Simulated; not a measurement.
Cs2InAgCl6:

```
Cs In Ag Cl
1.0
     0.00000    5.23450    5.23450
     5.23450    0.00000    5.23450
     5.23450    5.23450    0.00000
Cs In Ag Cl
2 1 1 6
Cartesian
  7.8517 7.8517 7.8517
  2.6172 2.6172 2.6172
  0.0000 0.0000 0.0000
  5.2345 5.2345 5.2345
  5.2345 5.2345 7.9586
  5.2345 5.2345 2.5104
  5.2345 7.9586 5.2345
  7.9586 5.2345 5.2345
  5.2345 2.5104 5.2345
  2.5104 5.2345 5.2345
```

* Program: an electronic-structure code
* Task: relaxation of cell and atoms
* Functional: LDA
* Potentials or basis: built-in PAW
* Cutoff: 420 eV (not typed: the program's choice for these potentials)
* k mesh: 4 × 4 × 4
* Occupations: fermi-dirac, width 0.05 eV
* Spin: no spin polarisation

At the start: volume 28.69 Å³/atom.

Where does the relaxation end?

It ends after 5 steps and the volume is 26.48 Å³/atom (-7.7 %); space group Fm-3m (No. 225, to 0.05 Å).

Step by step:
```
step  energy change (eV)  largest force (eV/Å)  volume (Å³)
   1              0.0000                0.3125       286.85
   2             -0.2263                0.0755       267.35
   3             -0.2309                0.0194       263.93
   4             -0.2313                0.0000       264.76
   5             -0.2300                0.0004       264.76
```

Final structure:
```
CELL_PARAMETERS angstrom
0.00000 5.09652 5.09652
5.09652 0.00000 5.09652
5.09652 5.09652 0.00000
ATOMIC_POSITIONS crystal
Cs 0.75000 0.75000 0.75000
Cs 0.25000 0.25000 0.25000
In 0.00000 0.00000 0.00000
Ag 0.50000 0.50000 0.50000
Cl 0.75440 0.75440 0.24560
Cl 0.24560 0.24560 0.75440
Cl 0.75440 0.24560 0.75440
Cl 0.24560 0.75440 0.75440
Cl 0.24560 0.75440 0.24560
Cl 0.75440 0.24560 0.24560
```

Caveat: the plane-wave basis is chosen anew once the cell has moved, so the energies of steps on either side of that aren't comparable; the PAW data sets come from PBE, with cores solved anew for the run's functional, which leaves a small shift of forces and pressure.

The LDA cell relaxation behind this (10 atoms in its input) needed 21 s of wall time on 4 threads of Intel Xeon Platinum 8259CL (Skylake/Cascade Lake), with a peak memory of 0.85 GiB. The command was `dft run input.yaml --threads 4 --pin off --max-ram 11264MiB --backend cpu --events-out ev --progress --plain --runs-dir out`. The host was shared, and the program was a development build.
